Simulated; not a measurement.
**PbO2 and SnO2 in the rutile type**

Computed with DFT PBE+D3(BJ), scalar-relativistic, plane waves, PAW. Settings: cutoff 420 eV, Γ-centred meshes spaced at most about 0.3 Å⁻¹ (2π included), Gaussian smearing. No spin polarisation.

Formation energies are uncorrected and refer to the elements' standard structures at the same level (O₂ as a molecule). The references include grey tin.

PbO2 in the rutile type (P4_2/mnm (No. 136); Materials Project, matches COD) has a = 5.030 Å, c = 3.441 Å, 14.51 Å³/atom, shortest distance 2.19 Å (Pb–O), formation energy -0.861 eV/atom, a gap of 0.05 eV on its mesh:

Space group P4_2/mnm (No. 136). a = 5.030 Å, b = 5.030 Å, c = 3.441 Å, α = 90.00°, β = 90.00°, γ = 90.00°
```tsv
atom	site	symmetry	x	y	z
Pb	2a	m.mm	0.0000	0.0000	0.0000
O	4f	m.2m	0.3075	0.3075	0.0000
```

Question: Predict cell, gap and energy of SnO2 in the same type.

Answer: SnO2 (Materials Project, matches COD) has a = 4.794 Å, c = 3.230 Å, 12.37 Å³/atom, shortest distance 2.08 Å (Sn–O), formation energy -1.726 eV/atom, a gap of 0.84 eV on its mesh. The volume per atom changes by -14.7 % and the formation energy by -0.865 eV/atom (from unrounded values). The gap widens by 0.79 eV. The covalent radius goes from 1.46 Å (Pb) to 1.39 Å (Sn), a change of -0.07 Å, and the nearest contact of that site goes from 2.19 Å (Pb–O) to 2.08 Å (Sn–O); the electronegativity goes from 2.33 to 1.96.

```cif
data_structure
_symmetry_space_group_name_H-M 'P4_2/mnm'
_symmetry_Int_Tables_number 136
_cell_length_a 4.7941
_cell_length_b 4.7941
_cell_length_c 3.2295
_cell_angle_alpha 90.000
_cell_angle_beta 90.000
_cell_angle_gamma 90.000
_cell_volume 74.22
loop_
_atom_site_label
_atom_site_type_symbol
_atom_site_symmetry_multiplicity
_atom_site_Wyckoff_symbol
_atom_site_fract_x
_atom_site_fract_y
_atom_site_fract_z
_atom_site_occupancy
Sn1 Sn 2 a 0.50000 0.50000 0.50000 1
O1 O 4 f 0.19379 0.80621 0.50000 1
```

Spin–orbit coupling, which can matter for Pb, is left out. Kohn–Sham gaps at this level usually fall short of measured ones. The missing spin–orbit coupling can work the other way here. Small gaps are read on the mesh alone, which can miss the band edge. A negative formation energy doesn't yet make a cell stable against other compositions.
